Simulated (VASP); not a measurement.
# ZnO (P6_3/mmc) in VASP: a series of runs

Runs on ZnO. Level: PBE+D3(BJ). Tasks: single point.

Program: VASP 6.6.1. These are calculated values, not measurements. Logs are shortened: lines on timing, memory, paths and dates and some standing lists are left out, and cuts for length are marked.

**1. Starting point**

It takes space group P6_3/mmc (No. 194, hexagonal). The conventional cell has a = 3.333 Å, b = 3.333 Å, c = 6.939 Å, α = 90.00°, β = 90.00°, γ = 120.00°. Zn (site symmetry -6m2) has 3 O at 1.92 Å as nearest neighbours. O (site symmetry -6m2) is surrounded by 3 Zn at 1.92 Å.

Measurements of this composition are mostly on another form, of space group No. 186.

**2. Single point, PBE+D3(BJ)**

The input, INCAR:

```
SYSTEM = ZnO
  PREC = Accurate
  ENCUT = 520
  EDIFF = 1E-7
  ISMEAR = 0
  SIGMA = 0.05
  LREAL = .FALSE.
  LASPH = .TRUE.
  NELM = 100
  ALGO = Normal
  ISIF = 2
  LWAVE = .FALSE.
  LCHARG = .TRUE.
  GGA = PE
  IVDW = 12
  LELF = .TRUE.
  LVHAR = .TRUE.
  NBANDS = 26
```

The input, KPOINTS:

```
regular mesh
0
G
  12 12 4
  0 0 0
```

The input, POSCAR:

```
ZnO
1.0
    3.3330134023      0.0000000000      0.0000000000
   -1.6665067011      2.8864742776      0.0000000000
    0.0000000000      0.0000000000      6.9390055373
Zn O
2 2
Direct
    0.0000000000      0.0000000000      0.7500000000
    0.0000000000      0.0000000000      0.2500000000
    0.3333333333      0.6666666667      0.2500000000
    0.6666666667      0.3333333333      0.7500000000
```

Potentials or basis: VASP PAW PBE potentials, release 64 (Zn, O).

Started as:

```
$ cat potpaw_PBE.64/Zn/POTCAR potpaw_PBE.64/O/POTCAR > POTCAR
$ mpirun -np 1 vasp_std > vasp.out
```

OUTCAR:

```text
SYSTEM = ZnO
   PREC = Accurate
   ENCUT = 520
   EDIFF = 1E-7
   ISMEAR = 0
   LREAL = .FALSE.
   LASPH = .TRUE.
   NELM = 100
   ISIF = 2
   GGA = PE
   IVDW = 12
 IVDW          = 12

 ion  position               nearest neighbor table
   1  0.000  0.000  0.750-   4 1.92   4 1.92   4 1.92
   2  0.000  0.000  0.250-   3 1.92   3 1.92   3 1.92
   3  0.333  0.667  0.250-   2 1.92   2 1.92   2 1.92
   4  0.667  0.333  0.750-   1 1.92   1 1.92   1 1.92

  LATTYP: Found a hexagonal cell.
 ALAT       =     3.3330134023
 C/A-ratio  =     2.0819014807

  Lattice vectors:

 A1 = (   3.3330134023,   0.0000000000,   0.0000000000)
 A2 = (  -1.6665067011,   2.8864742776,   0.0000000000)
 A3 = (   0.0000000000,   0.0000000000,   6.9390055373)

Analysis of symmetry for initial positions (statically):
=====================================================================
 Subroutine PRICEL returns:
 Original cell was already a primitive cell.

 Routine SETGRP: Setting up the symmetry group for a
 hexagonal supercell.

 Subroutine GETGRP returns: Found 24 space group operations
 (whereof 12 operations were pure point group operations)
 out of a pool of 24 trial point group operations.

The static configuration has the point symmetry D_3d.
 The point group associated with its full space group is D_6h.

Analysis of symmetry for dynamics (positions and initial velocities):
=====================================================================
 Subroutine PRICEL returns:
 Original cell was already a primitive cell.

 Routine SETGRP: Setting up the symmetry group for a
 hexagonal supercell.

 Subroutine GETGRP returns: Found 24 space group operations
 (whereof 12 operations were pure point group operations)
 out of a pool of 24 trial point group operations.

The dynamic configuration has the point symmetry D_3d.
 The point group associated with its full space group is D_6h.

 Subroutine INISYM returns: Found 24 space group operations
 (whereof 12 operations are pure point group operations),
 and found     1 'primitive' translations

----------------------------------------------------------------------------------------

                                     Primitive cell

  volume of cell :      66.7578

  direct lattice vectors                    reciprocal lattice vectors
     3.333013402  0.000000000  0.000000000     0.300028797  0.173221706  0.000000000
    -1.666506701  2.886474278  0.000000000     0.000000000  0.346443413  0.000000000
     0.000000000  0.000000000  6.939005537     0.000000000  0.000000000  0.144112870

  length of vectors
     3.333013402  3.333013402  6.939005537     0.346443413  0.346443413  0.144112870

  position of ions in fractional coordinates (direct lattice)
     0.000000000  0.000000000  0.750000000
     0.000000000  0.000000000  0.250000000
     0.333333333  0.666666667  0.250000000
     0.666666667  0.333333333  0.750000000

  ion indices of the primitive-cell ions
   primitive index   ion index
                 1           1
                 2           2
                 3           3
                 4           4

----------------------------------------------------------------------------------------

 KPOINTS: regular mesh

Automatic generation of k-mesh.
 Grid dimensions read from file:
 generate k-points for:   12   12    4

 Generating k-lattice:

  Cartesian coordinates                     Fractional coordinates (reciprocal lattice)
     0.025002400  0.014435142  0.000000000     0.083333333  0.000000000  0.000000000
     0.000000000  0.028870284  0.000000000     0.000000000  0.083333333  0.000000000
     0.000000000  0.000000000  0.036028217     0.000000000  0.000000000  0.250000000

  Length of vectors
     0.028870284  0.028870284  0.036028217

  Shift w.r.t. Gamma in fractional coordinates (k-lattice)
     0.000000000  0.000000000  0.000000000

 Subroutine IBZKPT returns following result:
 ===========================================

 Found     57 irreducible k-points:

 Following reciprocal coordinates:
            Coordinates               Weight
  0.000000  0.000000  0.000000      1.000000
  0.083333  0.000000  0.000000      6.000000
  0.166667 -0.000000  0.000000      6.000000
  0.250000 -0.000000  0.000000      6.000000
  0.333333 -0.000000  0.000000      6.000000
  0.416667 -0.000000  0.000000      6.000000
[... 16 lines left out ...]
  0.250000 -0.000000  0.250000     12.000000
  0.333333 -0.000000  0.250000     12.000000
 [... further k-points ...]
   k-points           NKPTS =     57   k-points in BZ     NKDIM =     57   number of bands    NBANDS=     26
   number of dos      NEDOS =    301   number of ions     NIONS =      4
   total plane-waves  NPLWV =  42336
   dimension x,y,z NGX =    28 NGY =   28 NGZ =   54
   dimension x,y,z NGXF=    56 NGYF=   56 NGZF=  108
   ions per type =               2   2
   NGX,Y,Z   is equivalent  to a cutoff of  13.97, 13.97, 12.94 a.u.
   NGXF,Y,Z  is equivalent  to a cutoff of  27.93, 27.93, 25.87 a.u.
 SYSTEM =  ZnO
   PREC   = accura    normal or accurate (medium, high low for compatibility)
   ISTART =      0    job   : 0-new  1-cont  2-samecut
   ICHARG =      2    charge: 1-file 2-atom 10-const
   ISPIN  =      1    spin polarized calculation?
   LNONCOLLINEAR =      F non collinear calculations
   LSORBIT =      F    spin-orbit coupling
   LASPH  =      T    aspherical Exc in radial PAW
   ENCUT  =  520.0 eV  38.22 Ry    6.18 a.u.   6.20  6.20 12.90*2*pi/ulx,y,z
   NELM   =    100;   NELMIN=  2; NELMDL= -5     # of ELM steps
   EDIFF  = 0.1E-06   stopping-criterion for ELM
   LREAL  =      F    real-space projection
   EDIFFG = 0.1E-05   stopping-criterion for IOM
   NSW    =      0    number of steps for IOM
   IBRION =     -1    ionic relax: 0-MD 1-quasi-New 2-CG
   NFREE  =      0    steps in history (QN), initial steepest desc. (CG)
   ISIF   =      2    stress and relaxation
   ISYM   =      2    0-nonsym 1-usesym 2-fastsym
   POTIM  = 0.5000    time-step for ionic-motion
   TEBEG  =    0.0;   TEEND  =   0.0 temperature during run
   PSTRESS=    0.0 pullay stress
   NELECT =      36.0000    total number of electrons
   NUPDOWN=      -1.0000    fix difference up-down
   EMIN   =  10.00;   EMAX   =-10.00  energy-range for DOS
   EFERMI =   0.00;   METHOD = LEGACY
   ISMEAR =     0;   SIGMA  =   0.05  broadening in eV -4-tet -1-fermi 0-gaus
   EFERMI_NEDOS =   21; number of points for ismear=-14 and -15
   IALGO  =     38    algorithm
   IMIX   =      4    mixing-type and parameters
     AMIX     =   0.40;   BMIX     =  1.00
     AMIX_MAG =   1.60;   BMIX_MAG =  1.00
  volume/ion in A,a.u.               =      16.69       112.63
  Fermi-wavevector in a.u.,A,eV,Ry     =   1.332524  2.518105 24.158775  1.775620
  Thomas-Fermi vector in A             =   2.461452
   LORBIT       =      0    0 simple, 1 ext, 2 COOP (PROOUT), +10 PAW based schemes
   GGA     = PE    functional components
   LHFCALC =     F    Hartree Fock is set to
   AEXX    =    0.0000 exact exchange contribution
   IVDW    =    12    specifies the selected vdW correction
   LEPSILON=     F    determine dielectric tensor
   LRPA    =     F    only Hartree local field effects (RPA)
 non-spin polarized calculation
 Gauss-broadening in eV      SIGMA  =   0.05
  energy-cutoff  :      520.00
  volume of cell :       66.76
 maximum number of plane-waves:      1838
 NGX is ok and might be reduce to    28

 number of electron      35.9999985 magnetization

 Free energy of the ion-electron system (eV)
  ---------------------------------------------------
  ext. energy  EPLUGINS =         0.00000000
  ---------------------------------------------------
  free energy    TOTEN  =       -16.93478950 eV

  energy without entropy =      -16.93478950  energy(sigma->0) =      -16.93478950

 E-fermi :  -0.6254     XC(G=0):  -8.9849

 val. band max:       -0.8950200374   @ k =   0.0000   0.0000   0.0000
 cond. band min:      -0.1307750061   @ k =   0.0000   0.0000   0.0000
 fundamental gap:      0.7642450312
 Fermi energy:        -0.6254413887

 k-point     1 :       0.0000    0.0000    0.0000
  band No.  band energies     occupation
      1     -18.0716      2.00000
      2     -17.9741      2.00000
      3      -6.7932      2.00000
      4      -6.7932      2.00000
      5      -6.7741      2.00000
      6      -6.7741      2.00000
[... 18 lines left out ...]
     25      11.6366      0.00000
     26      12.5580      0.00000

 k-point     2 :       0.0833    0.0000    0.0000
  band No.  band energies     occupation
      1     -18.0418      2.00000
      2     -17.9474      2.00000
      3      -6.8041      2.00000
      4      -6.7866      2.00000
      5      -6.7503      2.00000
      6      -6.7312      2.00000
[... 18 lines left out ...]
     25      11.7612      0.00000
     26      12.0016      0.00000

 k-point     3 :       0.1667   -0.0000    0.0000
  band No.  band energies     occupation
      1     -17.9594      2.00000
      2     -17.8740      2.00000
      3      -6.8207      2.00000
      4      -6.8073      2.00000
      5      -6.6267      2.00000
      6      -6.6078      2.00000
[... 18 lines left out ...]
     25      11.3465      0.00000
     26      12.0857      0.00000

 k-point     4 :       0.2500   -0.0000    0.0000
  band No.  band energies     occupation
      1     -17.8437      2.00000
      2     -17.7729      2.00000
      3      -6.8066      2.00000
      4      -6.7981      2.00000
      5      -6.4391      2.00000
      6      -6.4212      2.00000
[... 18 lines left out ...]
     25      11.9508      0.00000
     26      12.2547      0.00000
[... 496 lines left out ...]
      1     -17.9470      2.00000
      2     -17.8867      2.00000
      3      -6.8191      2.00000
      4      -6.8096      2.00000
      5      -6.6240      2.00000
      6      -6.6106      2.00000
[... 18 lines left out ...]
     25      12.2020      0.00000
     26      13.0082      0.00000

 k-point    23 :       0.2500   -0.0000    0.2500
  band No.  band energies     occupation
      1     -17.8334      2.00000
      2     -17.7833      2.00000
      3      -6.8061      2.00000
      4      -6.8000      2.00000
      5      -6.4366      2.00000
      6      -6.4239      2.00000
[... 18 lines left out ...]
     25      12.4081      0.00000
     26      12.6096      0.00000

 k-point    24 :       0.3333   -0.0000    0.2500
  band No.  band energies     occupation
      1     -17.7161      2.00000
      2     -17.6790      2.00000
      3      -6.7342      2.00000
      4      -6.7305      2.00000
      5      -6.2197      2.00000
      6      -6.2090      2.00000
[... 18 lines left out ...]
     25      11.4101      0.00000
     26      12.9532      0.00000

 [... further k-points ...]

------------------------ aborting loop because EDIFF is reached ----------------------------------------

 Edisp (eV)   -0.62609

 E8    (eV) :    -0.2360

  FORCE on cell =-STRESS in cart. coord.  units (eV):
  Direction    XX          YY          ZZ          XY          YZ          ZX
  --------------------------------------------------------------------------------------
  -------------------------------------------------------------------------------------
  Total      -2.79829    -2.79829    -0.62979    -0.00000     0.00000    -0.00000
  in kB     -67.15860   -67.15860   -15.11492    -0.00000     0.00000    -0.00000
  external pressure =      -49.81 kB  Pullay stress =        0.00 kB

 VOLUME and BASIS-vectors are now :
 -----------------------------------------------------------------------------
  energy-cutoff  :      520.00
  volume of cell :       66.76
      direct lattice vectors                 reciprocal lattice vectors
     3.333013402  0.000000000  0.000000000     0.300028797  0.173221706  0.000000000
    -1.666506701  2.886474278  0.000000000     0.000000000  0.346443413  0.000000000
     0.000000000  0.000000000  6.939005537     0.000000000  0.000000000  0.144112870

 POSITION                                       TOTAL-FORCE (eV/Angst)
 -----------------------------------------------------------------------------------
      0.00000      0.00000      5.20425         0.000000      0.000000      0.000000
      0.00000      0.00000      1.73475        -0.000000     -0.000000      0.000000
     -0.00000      1.92432      1.73475        -0.000000      0.000000      0.000000
      1.66651      0.96216      5.20425         0.000000      0.000000     -0.000000
 -----------------------------------------------------------------------------------
    total drift:                                0.000000     -0.000000      0.000000

  FREE ENERGIE OF THE ION-ELECTRON SYSTEM (eV)
  ---------------------------------------------------
  free  energy   TOTEN  =       -17.5608842573 eV

  energy  without entropy=      -17.5608842573  energy(sigma->0) =      -17.56088426
```

Run time: 95 s. Hardware: 1 thread of Intel Xeon Platinum 8488C (Sapphire Rapids), shared host; peak memory 0.25 GiB.

What came out:

* Free energy: -17.5609 eV
* Pressure: -5.0 GPa
* Band gap on the k mesh: 0.76 eV, direct
* Dispersion energy per atom: -0.157 eV

Levels at points of the mesh, in eV from the valence-band top:
| k point | band 16 | band 17 | band 18 | band 19 | band 20 | band 21 |
| --- | --- | --- | --- | --- | --- | --- |
| (0.00, 0.00, 0.00) | -0.01 | 0.00 | 0.00 | 0.76 | 3.41 | 5.31 |
| (0.50, 0.00, 0.00) | -1.66 | -0.79 | -0.76 | 4.86 | 5.34 | 6.18 |
| (0.00, 0.00, 0.50) | 0.00 | 0.00 | 0.00 | 1.96 | 1.96 | 7.50 |
| (0.50, 0.00, 0.50) | -1.71 | -0.73 | -0.73 | 4.91 | 4.91 | 7.72 |

A k mesh can miss the band edges. PBE gaps usually lie below the measured ones, often by a third to a half.

**3. Single point, PBE+D3(BJ)**

This run uses another cell than the first one, of the same volume but with other edges.

The input, INCAR:

```
  PREC = Accurate
  ENCUT = 520
  EDIFF = 1E-6
  ISMEAR = 0
  SIGMA = 0.05
  LREAL = False
  LASPH = True
  NELM = 100
  ALGO = Normal
  ISIF = 2
  LWAVE = False
  LCHARG = True
  GGA = PE
  IVDW = 12
  LELF = True
  LVHAR = True
  NBANDS = 26
```

The input, KPOINTS:

```
Automatic mesh
0
Gamma
  12 12 4
```

The input, POSCAR:

```
ZnO
1.0
    3.0126338642      0.0000000000      0.0000000000
   -1.5063169321      2.6090174587      0.0000000000
    0.0000000000      0.0000000000      8.4933426806
Zn O
2 2
Direct
    0.0000000000      0.0000000000      0.7500000000
    0.0000000000      0.0000000000      0.2500000000
    0.3333333333      0.6666666667      0.2500000000
    0.6666666667      0.3333333333      0.7500000000
```

Potentials or basis: VASP PAW PBE potentials, release 64 (Zn, O).

Started as:

```
$ cat potpaw_PBE.64/Zn/POTCAR potpaw_PBE.64/O/POTCAR > POTCAR
$ mpirun -np 1 vasp_std > vasp.out
```

Run time: 87 s. Hardware: 1 thread of Intel Xeon Platinum 8488C (Sapphire Rapids), shared host; peak memory 0.24 GiB.

Results (log left out):

```yaml
Free_energy: -15.9892 eV
Pressure: 30.4 GPa
Band_gap_on_the_k_mesh: 0.84 eV, direct
Dispersion_energy_per_atom: -0.150 eV
```

Stress tensor (GPa, compression positive):
```
46.44  0.00  0.00
 0.00 46.44  0.00
 0.00  0.00 -1.75
```

Levels at points of the mesh, in eV from the valence-band top:
```tsv
k point	band 16	band 17	band 18	band 19	band 20	band 21
(0.00, 0.00, 0.00)	0.00	0.00	0.00	0.84	2.94	3.80
(0.50, 0.00, 0.00)	-2.70	-1.91	-1.88	4.83	6.24	6.40
(0.00, 0.00, 0.50)	0.00	0.00	0.00	1.58	1.58	5.64
(0.50, 0.00, 0.50)	-2.71	-1.89	-1.89	5.23	5.23	7.25
```

Caveat: the pressure on the cell as given is tens of GPa. A k mesh can miss the band edges.
